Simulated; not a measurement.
TiSeS: equation of state with LDA

Crystal: TiSeS.

```
Se Ti S
1.0
     3.48827    0.00000    0.00000
    -1.74413    3.02093    0.00000
     0.00000    0.00000    6.18189
Se Ti S
1 1 1
Direct
  0.66667 0.33333 0.24321
  0.33333 0.66667 0.98598
  0.00000 0.00000 0.77081
```

The cell comes from a database or a generator and needn't be the stable form of this composition.

```json
{
  "Program": "unnamed code",
  "Task": "equation of state",
  "Functional": "LDA",
  "Potentials or basis": "all-electron LAPW, scalar-relativistic",
  "Basis error allowed": "0.002 eV/atom",
  "k mesh": "9 × 9 × 5",
  "Occupations": "fermi-dirac, width 0.05 eV",
  "Spin": "no spin polarisation"
}
```

| Quantity | Value |
| --- | --- |
| Equilibrium volume | 20.43 Å³/atom (rough: see the caveat) |
| Bulk modulus at fixed shape and positions | 96 GPa (rough) |

Energy against volume, from the lowest point:
```csv
volume (Å³/atom),energy (meV/atom)
20.412,0.00
20.846,2.47
21.280,9.89
21.715,21.82
22.149,37.77
22.583,57.34
23.017,80.15
```

All runs of the series together: 110 s on 2 threads of Arm Neoverse V2, on a shared host.

Caveat: the minimum lies near or beyond the end of the volumes run; the cell was scaled at fixed shape and fractional positions, which overstates the stiffness of a crystal with free parameters, most of all of layers and chains.
